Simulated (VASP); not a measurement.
## LaAs: single point with PBE

LaAs:

```xyz
2
Lattice="0.0000 3.0978 3.0978 3.0978 0.0000 3.0978 3.0978 3.0978 0.0000" Properties=species:S:1:pos:R:3 pbc="T T T"
La    3.0978    3.0978    3.0978
As    0.0000    0.0000    0.0000
```

```json
{
 "Program": "VASP 6.6.1",
 "Task": "single point",
 "Functional": "PBE",
 "Potentials or basis": "VASP PAW PBE potentials, release 64 (La, As)",
 "Cutoff": "520 eV",
 "k mesh": "12 × 12 × 12",
 "Occupations": "gaussian, width 0.1 eV",
 "Spin": "no spin polarisation",
 "Dipole correction": "no",
 "Further INCAR settings": "ALGO = Fast; EDIFF = 1e-06; NBANDS = 15"
}
```

The pressure is -0.1 GPa. The band gap on the k mesh is none (metal or under the smearing width).

Levels at points of the mesh, in eV from the Fermi level:
```csv
k point,band 6,band 7,band 8,band 9,band 10,band 11
"(0.00, 0.00, 0.00)",0.08,0.08,0.08,1.64,1.64,1.64
"(0.50, 0.00, 0.00)",-3.13,-1.68,-1.68,2.20,2.45,2.45
"(0.50, 0.50, 0.00)",-1.18,-0.23,-0.23,-0.11,2.54,2.58
```

It took 100 s on 1 thread of AMD EPYC 9R45 96-Core Processor (Zen 5), on a shared host, peak memory 0.24 GiB.

The run has no spin-orbit coupling, so splittings on La are missing.
